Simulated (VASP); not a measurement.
Here is a VASP 6.6.1 calculation.

The input INCAR:

```
ALGO = Normal
EDIFF = 1E-7
ENCUT = 520
ISIF = 2
ISMEAR = 0
LASPH = True
LCHARG = False
LMIXTAU = True
LREAL = False
LWAVE = False
METAGGA = R2SCAN
NBANDS = 11
NELM = 60
PREC = Accurate
SIGMA = 0.02
```

Contents of KPOINTS:

```
k-points
0
Gamma
  14 14 14
```

Contents of POSCAR:

```
C                                       
1.0
    0.0000000000      1.7452046481      1.7452046481
    1.7452046481      0.0000000000      1.7452046481
    1.7452046481      1.7452046481      0.0000000000
  C             
     2
Direct
     0.0000000000000000    0.0000000000000000    0.0000000000000000
     0.2500000000000000    0.2500000000000000    0.2500000000000000
```

Potentials or basis: VASP PAW PBE potentials, release 64 (C).

Run with:

```sh
$ cat potpaw_PBE.64/C/POTCAR > POTCAR
$ mpirun -np 1 vasp_std > vasp.out
```

Estimate the band gap on the k mesh.

4.47 eV, indirect (least direct gap 6.01 eV).

Estimate the pressure.

31.3 GPa.

Caveat: the pressure on the cell as given is tens of GPa; the PAW data sets were made with another functional, which shifts forces and pressure a little. A k mesh can miss the band edges.

The r2SCAN single point behind this (2 atoms in its input) needed 24 s of wall time on one MPI rank of Intel Xeon 6975P-C (Granite Rapids). The host was shared, so the time is rough.
